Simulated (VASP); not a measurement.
# FeCo: self-consistent run

FeCo, Pm-3m (no. 221), 2 atoms in the cell. PBE; PAW potentials Co, Fe (PBE set).

## Input

INCAR:
```
SYSTEM = FeCo
PREC = Accurate ; ENCUT = 520
EDIFF = 1E-6 ; ISMEAR = 1
SIGMA = 0.1 ; LREAL = .FALSE.
LASPH = .TRUE. ; ALGO = Normal
NELM = 200 ; ISIF = 2
LWAVE = .FALSE. ; LCHARG = .FALSE.
LORBIT = 11 ; LMAXMIX = 4
LNONCOLLINEAR = .TRUE. ; MAGMOM = -0.181 -0.001 0.085 -1.486 -1.844 -2.196
ISYM = -1
```

KPOINTS:
```
k-points
0
Gamma
  7 7 7
```

POSCAR:
```
FeCo
1.0
    2.8570000000      0.0000000000      0.0000000000
    0.0000000000      2.8570000000      0.0000000000
    0.0000000000      0.0000000000      2.8570000000
Co Fe
1 1
Direct
    0.0000000000      0.0000000000      0.0000000000
    0.5000000000      0.5000000000      0.5000000000
```

Commands:
```
cat potpaw_PBE.64/Co/POTCAR potpaw_PBE.64/Fe/POTCAR > POTCAR
mpirun -np 1 vasp_ncl > vasp.out
```

## Result

- Pressure (GPa): -2.99
- Magnetisation (muB): -2.317, -2.563, -2.934
- Gap on the mesh (eV): 0.000
- Fermi level (eV): 7.958

VASP 6.6.1 took 1635 s on 1 core (Intel Xeon Platinum 8259CL @ 2.50GHz (Skylake/Cascade Lake)), a shared host.
